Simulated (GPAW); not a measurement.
Here is a GPAW 26.7.0 calculation.

run.py

```python
from ase import Atoms
from ase.filters import FrechetCellFilter
from ase.io import write
from ase.optimize import BFGS
from ase.units import GPa
from gpaw import GPAW, PW, setup_paths

setup_paths.insert(0, '.')

atoms = Atoms(['Ga', 'Ga'],
              cell=[[2.7784220849, 0.0, 0.0],
                    [0.0, 3.28160879, 0.0],
                    [-1.3434310986, 0.0, 3.9902731763]],
              scaled_positions=[[0.13459627, 0.75, 0.77016683],
                                [0.86540373, 0.25, 0.22983317]],
              pbc=True)

calc = GPAW(mode=PW(600),
            xc='PBEsol',
            kpts={'size': (9, 7, 6), 'gamma': True},
            occupations={'name': 'fermi-dirac', 'width': 0.05},
            nbands=10,
            convergence={'density': 1e-05, 'forces': 0.0001},
            maxiter=150,
            txt='gpaw.txt')
atoms.calc = calc
opt = BFGS(FrechetCellFilter(atoms, scalar_pressure=10 * GPa), trajectory='relax.traj', logfile='-')
done = opt.run(fmax=0.02, steps=60)
calc.write('gs.gpw')
write('result.traj', atoms)
print('Converged:', done)
print('Cell:', atoms.cell.cellpar().round(4))
print('Volume:', round(atoms.get_volume(), 4))
print(atoms.get_scaled_positions().round(5))
```

Potentials or basis: PAW data sets generated in the run's folder for this functional, pw.

Run with:

```sh
$ gpaw-setup -f PBEsol Ga
$ OMP_NUM_THREADS=1 python run.py
```

Estimate the space group after relaxing (to 0.05 Å).

Cmcm (No. 63).

Estimate the relaxed volume.

16.14 Å³/atom.

Final structure:
```yaml
crystal:
  lattice:
    - [2.65841, -0.00001, -0.00673]
    - [-0.00001, 3.23041, 0.00000]
    - [-1.29518, 0.00000, 3.76276]
  atoms:
    - { symbol: Ga, position: [0.13476, 0.75000, 0.76732] }
    - { symbol: Ga, position: [0.86524, 0.25000, 0.23268] }
```

Caveat: the real-space grid changes only in steps as the cell moves.

Run time: the PBEsol cell relaxation behind this (2 atoms in its input) took 4 min of wall time on one thread of Arm Neoverse V2. The host was shared with other jobs, which can slow a run.
